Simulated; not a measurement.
## SiGe: excitons and shallow donors from band masses and screening

All numbers below come from DFT PBE, scalar-relativistic, plane waves, PAW.

Settings: cutoff 420 eV, Γ-centred mesh 8×8×8 on the computed 2-atom cell, Gaussian smearing of 0.02 eV; no spin polarisation.

Relaxed cell: F-43m, a = 5.598 Å, b = 5.598 Å, c = 5.598 Å, α = 90.00°, β = 90.00°, γ = 90.00°, 2 atoms in the primitive cell. Whether it is the stable form of this composition wasn't checked.

The calculation gives a Kohn–Sham gap of 0.61 eV, an electron mass of 0.272 mₑ and a hole mass of 0.134 mₑ (harmonic means over x, y, z and over the bands degenerate at each edge), and ε∞ = 15.72 (independent particles, mean of the diagonal). The masses depend on direction at the band edges, which the isotropic model averages.

Q: Estimate the binding energy and radius of a Wannier–Mott exciton and of a shallow donor, and say whether the hydrogenic model can hold.

A: The reduced mass is μ = mₙmₕ/(mₙ + mₕ) = 0.09 mₑ, with mₙ and mₕ the band masses. With E_b = 13.606 eV × μ/ε² and a = 0.529 Å × ε/μ (μ in mₑ) the exciton has E_b = 5.0 meV and a = 92 Å. For a donor μ is the electron mass: 15.0 meV and 31 Å. The exciton's radius is 23 times the shortest lattice vector (3.96 Å), so the continuum picture is reasonable. In a polar crystal the ions screen too, so a state bound more weakly than an optical phonon feels the larger static constant, which lowers the energy and widens the orbit. The other way, the small Kohn–Sham gap and the missing local fields make ε∞ too large and the masses tend to be too light, which underbinds. The edges lie at different points of the zone, so the exciton is indirect.

Cost: 4 runs of about 1 core-minutes in all, on Arm Neoverse V1 (shared hosts).